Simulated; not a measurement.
Sensitivity of the gradients in NaH3O2 to the input

Cell: a Materials Project structure (computed, not necessarily an observed phase), atoms as given.

```cif
data_NaH3O2
_symmetry_space_group_name_H-M 'Pbca'
_symmetry_Int_Tables_number 61
_cell_length_a 6.0018
_cell_length_b 11.2530
_cell_length_c 6.1165
_cell_angle_alpha 90.000
_cell_angle_beta 90.000
_cell_angle_gamma 90.000
loop_
_atom_site_label
_atom_site_type_symbol
_atom_site_symmetry_multiplicity
_atom_site_Wyckoff_symbol
_atom_site_fract_x
_atom_site_fract_y
_atom_site_fract_z
Na Na 8 c 0.6996 0.5559 0.8581
H9 H 8 c 0.8727 0.7132 0.5679
H17 H 8 c 0.4317 0.8656 0.7166
H25 H 8 c 0.6015 0.6300 0.4310
O33 O 8 c 0.5561 0.1188 0.1215
O34 O 8 c 0.8537 0.8709 0.0363
```

One atom of each set is listed.

Reference run. Method: Kohn–Sham DFT, PBE, plane waves and PAW, scalar-relativistic, 420 eV cutoff, Γ-centred 4×2×4 k-points, Fermi–Dirac smearing 0.02 eV.

Problem. The input is changed as follows: `hamiltonian.xc`: pbe → r2scan; `total_charge`: not typed → -1. What happens to V_zz (10²¹ V/m²) and η?

Solution. 

| site | V_zz reference | η reference | V_zz changed | η changed |
| --- | --- | --- | --- | --- |
| Na | 0.85 | 0.74 | 0.86 | 0.80 |
| H9 | 3.99 | 0.01 | 3.89 | 0.01 |
| H17 | 2.49 | 0.09 | 2.38 | 0.09 |
| H25 | 2.54 | 0.08 | 2.44 | 0.09 |
| O33 | 10.32 | 0.92 | 10.57 | 0.95 |
| O34 | 10.83 | 0.03 | 11.14 | 0.03 |

The largest change of V_zz is on O34, from 10.83 to 11.14. In per cent, |V_zz| changes by -4 to -2 on H, +2 to +3 on O (all sites that start above 2). The cutoff that the program takes moves with it, from 420 to 500 eV. The changed cell holds a charge of -1 on a uniform background, so it isn't the neutral crystal. It has an odd number of electrons and no spin polarisation, so the extra carrier is shared by both spins and spread out, where a real one carries spin and can localise. The gap no longer holds the Fermi energy in the changed run, so its gradients also hang on the k-mesh and the smearing. SCF iterations: 7 and 8.

On the reference run: The largest force is 0.3 eV/Å, so the atoms aren't at the calculated equilibrium and relaxing them would move these values. The lattice is static: at room temperature water may turn and average the couplings of its hydrogen.

Of two timed runs behind this (inputs of 48 atoms), the shorter needed 1.9 min of wall time and the longer 3.9 min, on one thread of Arm Neoverse V1. Launch command: `dft run input.yaml --threads 1 --pin off --max-ram 3072MiB --backend cpu --events-out ev --progress --plain --runs-dir out`. The hosts were shared, so the times are rough. The program was a development build.
